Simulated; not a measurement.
## Levels of theory on EuNiGe3 (database cell start)

**The experiment to reproduce.**

From “EuNiGe3, an equal moment anisotropic antiferromagnet”, 2014, arxiv:1402.0094, for a bulk crystal of EuNiGe3: lattice constant a 4.338 Å; lattice constant c 9.895 Å.

The comparison with the calculation stands at the end.

The compound was started in one structure type and brought to zero pressure at each level (plane-wave PAW code unnamed, Gaussian smearing of 0.05 eV, scalar-relativistic unless SOC, spin–orbit coupling, is named). PBE+U (6 eV): U_eff = 6 eV on Eu 4f.

The start was a cell from the Materials Project, which holds hypothetical structures too.

The cell at PBE (neighbours within 15 % of each site's shortest distance, so a longer bond may be listed from one end only): Symmetry: I4mm, No. 107, tetragonal system. The conventional cell has a = 4.363 Å, b = 4.363 Å, c = 9.883 Å, α = 90.00°, β = 90.00°, γ = 90.00°. Around Eu (site symmetry 4mm) lie 12 Ge at 3.18 to 3.33 Å and 5 Ni at 3.39 to 3.45 Å. Ge (site symmetry 2mm) has 2 Ni at 2.39 Å and 2 Ge at 2.73 Å as nearest neighbours. Around Ge (site symmetry 4mm) lie 1 Ni at 2.34 Å. Ni (site symmetry 4mm) has 5 Ge at 2.34 to 2.39 Å as nearest neighbours.

```csv
level,cutoff (eV),k-mesh,final group,a (Å),c (Å),V (Å³/atom),gap (eV),B0 (GPa),E_f (eV/atom),largest moment (μB),moments
PBE,420,10×10×10,I4mm,4.363,9.883,18.82,metal,–,-0.54,6.69,parallel
PBE+U (6 eV)†,420,8×8×8,I4mm,4.382,9.974,19.15,metal,78,–,6.90,parallel
```

Problem. What does r²SCAN (500 eV, 10×10×10 mesh) give?

Solution. final group I4mm, a (Å) 4.326, c (Å) 9.814, V (Å³/atom) 18.37, gap (eV) metal, E_f (eV/atom) -0.54, largest moment (μB) 6.75, moments parallel.

Volumes against PBE: PBE+U (6 eV) +1.8 %, r²SCAN −2.4 %. With the Hubbard U the volume changes by +1.8 %, the largest moment goes from 6.69 to 6.90 μB and no gap opens; the U localises the open shell and draws it out of the bonding, which widens the cell. The functionals agree on the formation energy within the error of about 0.01 to 0.02 eV/atom.

Measured a = 4.338 Å (“EuNiGe3, an equal moment anisotropic antiferromagnet”, 2014, arxiv:1402.0094); the levels miss it by +0.6 % (PBE), +1.0 % (PBE+U (6 eV)), −0.3 % (r²SCAN). Measured c = 9.895 Å (“EuNiGe3, an equal moment anisotropic antiferromagnet”, 2014, arxiv:1402.0094); the levels miss it by −0.1 % (PBE), +0.8 % (PBE+U (6 eV)), −0.8 % (r²SCAN). PBE comes closest. The calculated cells are static, while the measured one holds zero-point and thermal expansion, usually some tenths of a per cent in a lattice constant.

† A lower electronic state or magnetic order may exist, which would shift these entries. The magnetic order is the one that the runs kept or chose among a few; it needn't be the lowest. Without a U the 4f levels of Eu lie too near the Fermi level, which narrows or closes gaps and makes cells with divalent Eu too short. The heavy elements are treated without spin–orbit coupling. All functionals run on datasets generated with PBE. E_f is the formation energy from the elements run alike, at 0 K, without zero-point energy; it is good to about 0.01 eV/atom as a calculation, less where an element has an open f shell.

All runs used the PAW datasets of the set soft_2.

Timing: 10 of the runs behind this (inputs of 5 atoms) took 1.9 to 4.8 min of wall time each (median 2.1 min), on 4 threads of Arm Neoverse V2. Launch command: `dft run input.yaml --threads 4 --pin off --max-ram 7168MiB --backend cpu --events-out ev --progress --plain --runs-dir out`. The hosts were shared with other jobs. The program was a development build.
